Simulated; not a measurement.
Wanted: the native input for a run.

```
Task                : relaxation of cell and atoms
Functional          : revPBE
Dispersion          : D3(BJ)
Potentials or basis : built-in PAW
Cutoff              : 420 eV (not typed: the program's choice for these potentials)
k mesh              : 10 × 10 × 9
Occupations         : fermi-dirac, width 0.05 eV
Spin                : collinear spin, ferromagnetic start
Starting moments    : [3.0, 0.0, 0.0] μB
```

The system is CrB2.

```xyz
3
Lattice="2.9700 0.0000 0.0000 -1.4850 2.5721 0.0000 0.0000 0.0000 3.0700" Properties=species:S:1:pos:R:3 pbc="T T T"
Cr    0.0000    0.0000    0.0000
B     1.4850    0.8574    1.5350
B     0.0000    1.7147    1.5350
```

One way to write it, as run:

input.yaml

```yaml
crystal:
  lattice:
    - [2.97, 0.0, 0.0]
    - [-1.485, 2.5720954492, 0.0]
    - [0.0, 0.0, 3.07]
  atoms:
    - { symbol: Cr, position: [0.0, 0.0, 0.0], spin: 3.0 }
    - { symbol: B, position: [0.6666666667, 0.3333333333, 0.5] }
    - { symbol: B, position: [0.3333333333, 0.6666666667, 0.5] }
hamiltonian:
  xc: revpbe
  pseudopotentials: { kind: paw }
  dispersion: d3bj
magnetization:
  spin_polarized: true
kpoints:
  mp_grid: { grid: [10, 10, 9] }
scf:
  occupations: { method: fermi_dirac, width: 0.05 }
output:
  forces: true
  stress: true
relax:
  f_tol: 0.01
  max_steps: 40
  cell: { stress_tol: 0.05 }
```

Potentials or basis: built-in PAW.

Command:

```bash
$ dft run input.yaml --threads 2 --pin off --max-ram 5632MiB --backend cpu --events-out ev --progress --plain --runs-dir out
```

It gave:

| Property | Result |
| --- | --- |
| Relaxed volume | 7.35 Å³/atom |
| Relaxed cell | a = 2.928 Å, b = 2.928 Å, c = 2.970 Å, α = 90.00°, β = 90.00°, γ = 120.00° |
| Space group after relaxing (to 0.05 Å) | P6/mmm (No. 191) |
| Energy gained by relaxing | 22.2 meV/atom |
| Ionic steps | 7 |
| Pressure after relaxing | 0.0 GPa |
| Net moment | 0.96 μB per cell |
| Absolute moment | 0.99 μB per cell |
| Site moments | Cr +0.88; B -0.00 μB |

Caveat: the plane-wave basis is chosen anew once the cell has moved, so the energies of steps on either side of that aren't comparable; a cell with one magnetic atom can't hold antiferromagnetic order, which such compounds often take; the PAW data sets come from PBE, with cores solved anew for the run's functional, which leaves a small shift of forces and pressure.

Wall time 17 s on 2 threads of Intel(R) Xeon(R) Platinum 8488C (Sapphire Rapids) (shared host), peak memory 0.4 GiB.
